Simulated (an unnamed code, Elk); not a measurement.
## Code against code: HfN (Fm-3m)

```xyz
2
Lattice="0.0000 2.2560 2.2560 2.2560 0.0000 2.2560 2.2560 2.2560 0.0000" Properties=species:S:1:pos:R:3 pbc="T T T"
Hf    0.0000    0.0000    0.0000
N     2.2560    2.2560    2.2560
```

Cell and positions are as listed in the database, not relaxed. Both programs use PBEsol, scalar-relativistic bands, a 10×10×10 mesh for the density and a 20×20×20 mesh for the levels. Elk 11.2.3 with local patches: APW+lo, RKmax 7.5, extra and conduction local orbitals on the fine mesh. The unnamed code: LAPW with a basis error target of 1 meV/atom.

Q: How do the interband spectra along x compare, as means of ε₂ over windows of 3 eV (independent particles; Gaussian lines of σ = 0.15 eV in the unnamed code, Lorentzian lines of half width 0.14 eV in Elk)?

A: 

```tsv
window (eV)	Elk	unnamed code	unnamed code/Elk
3 to 6	3.22	3.20	1.00
6 to 9	7.19	7.42	1.03
9 to 12	6.10	6.29	1.03
12 to 15	2.16	2.06	0.95
15 to 18	1.52	1.51	0.99
18 to 21	1.20	1.20	1.00
21 to 24	0.59	0.56	0.95
```

Lorentzian tails move some weight between windows, most of all next to a gap or a strong peak.

Q: And the Drude plasma energy along x?

A: Elk's sum at the mesh points (smearing 0.14 eV) gives 9.23 eV, the unnamed code's at the mesh points (smearing 0.027 eV) 10.41 eV, and a sum over the unnamed code's slopes with each state quadratic over its cell 9.14 eV. Sums at mesh points hang on mesh and smearing, so their spread is mostly sampling and not basis.

Caveats: no spin-orbit coupling on heavy atoms; the listed cell is idealised, measured hot or off later refinements; these sums move with the mesh, by several per cent and more for small sheets.

Wall times with 2 atoms in the input: PBEsol band structure in the unnamed code, 4 min on one thread of Arm Neoverse V1. Each time covers all that its run computed. The hosts were shared, and the unnamed code was a development build.
